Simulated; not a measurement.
TiOs:

```xyz
2
Lattice="3.0800 0.0000 0.0000 0.0000 3.0800 0.0000 0.0000 0.0000 3.0800" Properties=species:S:1:pos:R:3 pbc="T T T"
Os    0.0000    0.0000    0.0000
Ti    1.5400    1.5400    1.5400
```

Base run:

* Program: an electronic-structure code
* Functional: PBEsol
* Potentials or basis: built-in PAW
* Cutoff: 420 eV
* Density cutoff: 1680 eV
* k mesh: 9 × 9 × 9
* Occupations: fermi-dirac, width 0.05 eV
* Spin: no spin polarisation

Its results: band gap on the k mesh none (metal or under the smearing width); pressure -4.4 GPa.

The run is repeated on the same cell with these changes: k mesh from 9 × 9 × 9 to 7 × 7 × 7. What comes out?

Band gap on the k mesh none (metal or under the smearing width); pressure -4.0 GPa.

Caveats: the PAW data sets come from PBE, with cores solved anew for the run's functional, which leaves a small shift of forces and pressure.

Not every run made on this cell is shown here.

Run times: of two timed runs behind this (inputs of 2 atoms), the shorter needed 0.74 s of wall time and the longer 1.2 s, on 2 threads of Arm Neoverse V2 or Intel Xeon Platinum 8375C (Ice Lake). The hosts were shared with other jobs. The program was a development build.
